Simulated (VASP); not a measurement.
# TiO (P1) in VASP: single point with B3LYP

Aim: the single point of TiO with B3LYP.

All numbers are computed with VASP 6.6.1; they aren't measurements. Logs are shortened: lines on timing, memory, paths and dates and some standing lists are left out, and cuts for length are marked.

**1. The cell of the first run**

The typed cell holds 2 atoms: a = 3.031 Å, b = 3.031 Å, c = 3.238 Å, α = 90.00°, β = 90.00°, γ = 120.00°.

**2. Single point, B3LYP (all Ti atoms moved 0.5 Å in one direction)**

File POSCAR:

```
TiO
1.0
    3.0309987000      0.0000000000      0.0000000000
   -1.5154993500      2.6249218700      0.0000000000
    0.0000000000      0.0000000000      3.2377000000
Ti O
1 1
Cartesian
    1.4951985845      0.7583012106      0.2201711762
    0.0203007503      0.1166727373      1.3986788238
```

File INCAR.step1:

```
  PREC = Accurate
  ENCUT = 550
  EDIFF = 1E-5
  ISMEAR = 0
  SIGMA = 0.05
  LREAL = False
  LASPH = True
  NELM = 60
  ALGO = Normal
  ISIF = 2
  LWAVE = True
  LCHARG = False
  GGA = PE
```

File INCAR.step2:

```
  PREC = Accurate
  ENCUT = 550
  EDIFF = 1E-6
  ISMEAR = 0
  SIGMA = 0.05
  LREAL = False
  LASPH = True
  NELM = 60
  ALGO = Normal
  ISIF = 2
  LWAVE = False
  LCHARG = False
  GGA = B3
  LHFCALC = True
  AEXX = 0.2
  AGGAX = 0.72
  AGGAC = 0.81
  ALDAC = 0.19
  PRECFOCK = Fast
  ISTART = 1
```

File KPOINTS:

```
regular mesh
0
Gamma
  5 5 4
```

Potentials or basis: VASP PAW PBE potentials, release 64 (Ti_sv_GW, O_GW).

Launch:

```sh
$ cat potpaw_PBE.64/Ti_sv_GW/POTCAR potpaw_PBE.64/O_GW/POTCAR > POTCAR
$ cp INCAR.step1 INCAR
$ mpirun -np 1 vasp_std > vasp.out
$ cp INCAR.step2 INCAR
$ mpirun -np 1 vasp_std > vasp.out
```

OUTCAR:

```text
PREC = Accurate
   ENCUT = 550
   EDIFF = 1E-6
   ISMEAR = 0
   LREAL = False
   LASPH = True
   NELM = 60
   ISIF = 2
   GGA = B3
   LHFCALC = True
   AEXX = 0.2
   PRECFOCK = Fast
   ISTART = 1

 ion  position               nearest neighbor table
   1  0.638  0.289  0.068-   2 1.99   2 2.05   2 2.31
   2  0.029  0.044  0.432-   1 1.99   1 2.05   1 2.31

  LATTYP: Found a hexagonal cell.
 ALAT       =     3.0309987000
 C/A-ratio  =     1.0681957732

  Lattice vectors:

 A1 = (   3.0309987000,   0.0000000000,   0.0000000000)
 A2 = (  -1.5154993500,   2.6249218700,   0.0000000000)
 A3 = (   0.0000000000,   0.0000000000,   3.2377000000)

Analysis of symmetry for initial positions (statically):
=====================================================================
 Subroutine PRICEL returns:
 Original cell was already a primitive cell.

 Routine SETGRP: Setting up the symmetry group for a
 hexagonal supercell.

 Subroutine GETGRP returns: Found  1 space group operations
 (whereof  1 operations were pure point group operations)
 out of a pool of 24 trial point group operations.

The static configuration has the point symmetry C_1 .

Analysis of symmetry for dynamics (positions and initial velocities):
=====================================================================
 Subroutine PRICEL returns:
 Original cell was already a primitive cell.

 Routine SETGRP: Setting up the symmetry group for a
 hexagonal supercell.

 Subroutine GETGRP returns: Found  1 space group operations
 (whereof  1 operations were pure point group operations)
 out of a pool of 24 trial point group operations.

The dynamic configuration has the point symmetry C_1 .

 Subroutine INISYM returns: Found  1 space group operations
 (whereof  1 operations are pure point group operations),
 and found     1 'primitive' translations

----------------------------------------------------------------------------------------

                                     Primitive cell

  volume of cell :      25.7596

  direct lattice vectors                    reciprocal lattice vectors
     3.030998700  0.000000000  0.000000000     0.329924259  0.190481860  0.000000000
    -1.515499350  2.624921870  0.000000000     0.000000000  0.380963720  0.000000000
     0.000000000  0.000000000  3.237700000     0.000000000  0.000000000  0.308861229

  length of vectors
     3.030998700  3.030998697  3.237700000     0.380963720  0.380963720  0.308861229

  position of ions in fractional coordinates (direct lattice)
     0.637744910  0.288885250  0.068002340
     0.028921750  0.044448080  0.431997660

  ion indices of the primitive-cell ions
   primitive index   ion index
                 1           1
                 2           2

----------------------------------------------------------------------------------------

 KPOINTS: regular mesh

Automatic generation of k-mesh.
 Grid dimensions read from file:
 generate k-points for:    5    5    4

 Generating k-lattice:

  Cartesian coordinates                     Fractional coordinates (reciprocal lattice)
     0.065984852  0.038096372  0.000000000     0.200000000  0.000000000  0.000000000
     0.000000000  0.076192744  0.000000000     0.000000000  0.200000000  0.000000000
     0.000000000  0.000000000  0.077215307     0.000000000  0.000000000  0.250000000

  Length of vectors
     0.076192744  0.076192744  0.077215307

  Shift w.r.t. Gamma in fractional coordinates (k-lattice)
     0.000000000  0.000000000  0.000000000

 Subroutine IBZKPT returns following result:
 ===========================================

 Found     51 irreducible k-points:

 Following reciprocal coordinates:
            Coordinates               Weight
  0.000000  0.000000  0.000000      1.000000
  0.200000  0.000000  0.000000      2.000000
  0.000000  0.200000  0.000000      2.000000
 -0.200000  0.200000  0.000000      2.000000
  0.400000 -0.000000  0.000000      2.000000
  0.000000  0.400000  0.000000      2.000000
[... 16 lines left out ...]
 -0.400000  0.400000  0.250000      2.000000
 -0.400000  0.000000  0.250000      2.000000
 [... further k-points ...]
   k-points           NKPTS =     51   k-points in BZ     NKDIM =    100   number of bands    NBANDS=     13
   number of dos      NEDOS =    301   number of ions     NIONS =      2
   total plane-waves  NPLWV =  16128
   dimension x,y,z NGX =    24 NGY =   24 NGZ =   28
   dimension x,y,z NGXF=    48 NGYF=   48 NGZF=   56
   ions per type =               1   1
   NGX,Y,Z   is equivalent  to a cutoff of  13.16, 13.16, 14.38 a.u.
   NGXF,Y,Z  is equivalent  to a cutoff of  26.33, 26.33, 28.75 a.u.
 SYSTEM =  unknown system
   PREC   = accura    normal or accurate (medium, high low for compatibility)
   ISTART =      1    job   : 0-new  1-cont  2-samecut
   ICHARG =      0    charge: 1-file 2-atom 10-const
   ISPIN  =      1    spin polarized calculation?
   LNONCOLLINEAR =      F non collinear calculations
   LSORBIT =      F    spin-orbit coupling
   LASPH  =      T    aspherical Exc in radial PAW
   ENCUT  =  550.0 eV  40.42 Ry    6.36 a.u.   5.80  5.80  6.19*2*pi/ulx,y,z
   NELM   =     60;   NELMIN=  2; NELMDL=  0     # of ELM steps
   EDIFF  = 0.1E-05   stopping-criterion for ELM
   LREAL  =      F    real-space projection
   EDIFFG = 0.1E-04   stopping-criterion for IOM
   NSW    =      0    number of steps for IOM
   IBRION =     -1    ionic relax: 0-MD 1-quasi-New 2-CG
   NFREE  =      0    steps in history (QN), initial steepest desc. (CG)
   ISIF   =      2    stress and relaxation
   ISYM   =      3    0-nonsym 1-usesym 2-fastsym
   POTIM  = 0.5000    time-step for ionic-motion
   TEBEG  =    0.0;   TEEND  =   0.0 temperature during run
   PSTRESS=    0.0 pullay stress
   NELECT =      18.0000    total number of electrons
   NUPDOWN=      -1.0000    fix difference up-down
   EMIN   =  10.00;   EMAX   =-10.00  energy-range for DOS
   EFERMI =   0.00;   METHOD = LEGACY
   ISMEAR =     0;   SIGMA  =   0.05  broadening in eV -4-tet -1-fermi 0-gaus
   EFERMI_NEDOS =   21; number of points for ismear=-14 and -15
   IALGO  =     38    algorithm
   IMIX   =      1    mixing-type and parameters
     AMIX     =   0.40;   BMIX     =  1.00
     AMIX_MAG =   1.60;   BMIX_MAG =  1.00
  volume/ion in A,a.u.               =      12.88        86.92
  Fermi-wavevector in a.u.,A,eV,Ry     =   1.452734  2.745269 28.714224  2.110436
  Thomas-Fermi vector in A             =   2.570082
   LORBIT       =      0    0 simple, 1 ext, 2 COOP (PROOUT), +10 PAW based schemes
   GGA     = B3    functional components
   LHFCALC =     T    Hartree Fock is set to
   PRECFOCK=fast      Normal, Fast or Accurate (Low or Medium for compatibility)
   ENCUT4O =  -1.0   cutoff for four orbital integrals eV
   NKREDX  =     1    reduce k-point grid by
   NKREDY  =     1    reduce k-point grid by
   NKREDZ  =     1    reduce k-point grid by
   AEXX    =    0.2000 exact exchange contribution
   HFSCREEN=    0.0000 screening length (either q_TF or 0.3 A-1)
   HFSCREENC=   0.0000 screening length for correlation (either q_TF or 0.3 A-1)
   ENCUTFOCK=  -1.0 apply spherical cutoff to Coloumb kernel
   IVDW    =     0    specifies the selected vdW correction
   LEPSILON=     F    determine dielectric tensor
   LRPA    =     F    only Hartree local field effects (RPA)
 non-spin polarized calculation
 Gauss-broadening in eV      SIGMA  =   0.05
  energy-cutoff  :      550.00
  volume of cell :       25.76
 maximum number of plane-waves:       766
  NGX = 14; NGY = 14; NGZ = 14

 number of electron      18.0000000 magnetization

 Free energy of the ion-electron system (eV)
  ---------------------------------------------------
  ext. energy  EPLUGINS =         0.00000000
  ---------------------------------------------------
  free energy    TOTEN  =       -22.14896471 eV

  energy without entropy =      -22.14896471  energy(sigma->0) =      -22.14896471

 E-fermi :   7.8684     XC(G=0):  -9.0045

 val. band max:        7.5580126962   @ k =   0.0000   0.0000   0.5000
 cond. band min:       8.5224165314   @ k =   0.2000   0.2000   0.0000
 fundamental gap:      0.9644038353
 Fermi energy:         7.8684415127

 k-point     1 :       0.0000    0.0000    0.0000
  band No.  band energies     occupation
      1     -54.1369      2.00000
      2     -29.2797      2.00000
      3     -29.0490      2.00000
      4     -28.9217      2.00000
      5     -14.4702      2.00000
      6       1.0935      2.00000
      7       1.7792      2.00000
      8       2.0689      2.00000
      9       5.8345      2.00000
     10       8.9927      0.00000
     11       9.2518      0.00000
     12      10.2756      0.00000
     13      10.6771      0.00000

 k-point     2 :       0.2000    0.0000    0.0000
  band No.  band energies     occupation
      1     -54.1170      2.00000
      2     -29.2672      2.00000
      3     -29.1887      2.00000
      4     -28.9638      2.00000
      5     -14.2198      2.00000
      6       0.4407      2.00000
      7       1.7383      2.00000
      8       2.0976      2.00000
      9       5.9942      2.00000
     10       8.7545      0.00000
     11       9.5279      0.00000
     12      10.3476      0.00000
     13      10.9505      0.00000

 k-point     3 :       0.0000    0.2000    0.0000
  band No.  band energies     occupation
      1     -54.1178      2.00000
      2     -29.2618      2.00000
      3     -29.0877      2.00000
      4     -29.0603      2.00000
      5     -14.2561      2.00000
      6       0.7531      2.00000
      7       1.5315      2.00000
      8       1.7628      2.00000
      9       6.4929      2.00000
     10       9.1222      0.00000
     11       9.6032      0.00000
     12      10.2391      0.00000
     13      10.9110      0.00000

 k-point     4 :      -0.2000    0.2000    0.0000
  band No.  band energies     occupation
      1     -54.1171      2.00000
      2     -29.2648      2.00000
      3     -29.1792      2.00000
      4     -28.9751      2.00000
      5     -14.2228      2.00000
      6       0.4852      2.00000
      7       1.6907      2.00000
      8       2.0380      2.00000
      9       6.1165      2.00000
     10       8.8577      0.00000
     11       9.4264      0.00000
     12      10.3412      0.00000
     13      10.9890      0.00000

 k-point     5 :       0.4000   -0.0000    0.0000
  band No.  band energies     occupation
      1     -54.0846      2.00000
      2     -29.4559      2.00000
      3     -29.2060      2.00000
      4     -29.0219      2.00000
      5     -13.8157      2.00000
      6      -0.4168      2.00000
      7       1.5373      2.00000
      8       2.0466      2.00000
      9       6.0588      2.00000
     10       8.9576      0.00000
     11      10.0549      0.00000
     12      10.5541      0.00000
     13      10.9194      0.00000
[... 257 lines left out ...]
 k-point    22 :       0.0000    0.4000    0.2500
  band No.  band energies     occupation
      1     -54.0807      2.00000
      2     -29.3283      2.00000
      3     -29.2665      2.00000
      4     -29.1189      2.00000
      5     -13.8171      2.00000
      6       0.0971      2.00000
      7       0.7519      2.00000
      8       1.3898      2.00000
      9       6.8816      2.00000
     10       9.2458      0.00000
     11       9.9022      0.00000
     12      10.4658      0.00000
     13      11.5263      0.00000

 k-point    23 :      -0.4000    0.4000    0.2500
  band No.  band energies     occupation
      1     -54.0789      2.00000
      2     -29.4220      2.00000
      3     -29.2780      2.00000
      4     -29.0308      2.00000
      5     -13.8115      2.00000
      6      -0.2368      2.00000
      7       1.1228      2.00000
      8       1.9041      2.00000
      9       6.5067      2.00000
     10       9.0214      0.00000
     11      10.2374      0.00000
     12      10.7796      0.00000
     13      11.1152      0.00000

 k-point    24 :      -0.4000    0.0000    0.2500
  band No.  band energies     occupation
      1     -54.0787      2.00000
      2     -29.4404      2.00000
      3     -29.2765      2.00000
      4     -29.0151      2.00000
      5     -13.8161      2.00000
      6       0.0770      2.00000
      7       0.8735      2.00000
      8       1.9900      2.00000
      9       6.0715      2.00000
     10       9.2951      0.00000
     11       9.8441      0.00000
     12      10.4988      0.00000
     13      11.1146      0.00000

 [... further k-points ...]

------------------------ aborting loop because EDIFF is reached ----------------------------------------

  FORCE on cell =-STRESS in cart. coord.  units (eV):
  Direction    XX          YY          ZZ          XY          YZ          ZX
  --------------------------------------------------------------------------------------
  -------------------------------------------------------------------------------------
  Total       -3.6418499     -2.5924396     -3.9899676      0.0879704     -0.8600420     -0.3400769
  in kB     -226.5133931   -161.2428580   -248.1653893      5.4715230    -53.4923295    -21.1518796
  external PRESSURE =    -211.9738801 kB  Pullay stress =       0.0000000 kB

 VOLUME and BASIS-vectors are now :
 -----------------------------------------------------------------------------
  energy-cutoff  :      550.00
  volume of cell :       25.76
      direct lattice vectors                 reciprocal lattice vectors
     3.030998700  0.000000000  0.000000000     0.329924259  0.190481860  0.000000000
    -1.515499350  2.624921870  0.000000000     0.000000000  0.380963720  0.000000000
     0.000000000  0.000000000  3.237700000     0.000000000  0.000000000  0.308861229

 POSITION                                       TOTAL-FORCE (eV/Angst)
 -----------------------------------------------------------------------------------
      1.49520      0.75830      0.22017         0.215915      0.683349     -1.360858
      0.02030      0.11667      1.39868        -0.215915     -0.683349      1.360858
 -----------------------------------------------------------------------------------
    total drift:                               -0.000169      0.000467     -0.000654

  FREE ENERGIE OF THE ION-ELECTRON SYSTEM (eV)
  ---------------------------------------------------
  free  energy   TOTEN  =       -22.1489647054 eV

  energy  without entropy=      -22.1489647054  energy(sigma->0) =      -22.14896471
```

Wall time 15 min (1 thread of Intel Xeon Platinum 8488C (Sapphire Rapids), shared host); peak memory 0.18 GiB.

Results:

```yaml
Free_energy: -22.1490 eV
Pressure: -21.2 GPa
Largest_force: 1.538 eV/Å
Band_gap_on_the_k_mesh: 0.96 eV, indirect (least direct gap 1.20 eV)
```

Forces on the atoms (eV/Å):
```
Ti   0.216  0.683 -1.361
O   -0.216 -0.683  1.361
```

Stress tensor (GPa, compression positive):
```
-22.65   0.55  -2.12
  0.55 -16.12  -5.35
 -2.12  -5.35 -24.82
```

Levels at points of the mesh, in eV from the valence-band top:
| k point | band 7 | band 8 | band 9 | band 10 | band 11 | band 12 |
| --- | --- | --- | --- | --- | --- | --- |
| (0.00, 0.00, 0.00) | -5.78 | -5.49 | -1.72 | 1.43 | 1.69 | 2.72 |
| (0.00, 0.00, 0.50) | -5.97 | -5.05 | 0.00 | 1.20 | 2.05 | 2.49 |

Caveat: the k mesh is coarse (spacing up to 0.49 Å⁻¹), so the values aren't converged, least of all with exact exchange; so large a pressure means that the cell lies far from this level's equilibrium, or that cutoff or potentials fall short; the potentials were made for another functional, which shifts forces and pressure; an odd mesh through Γ misses points on the zone boundary, where band edges often lie.
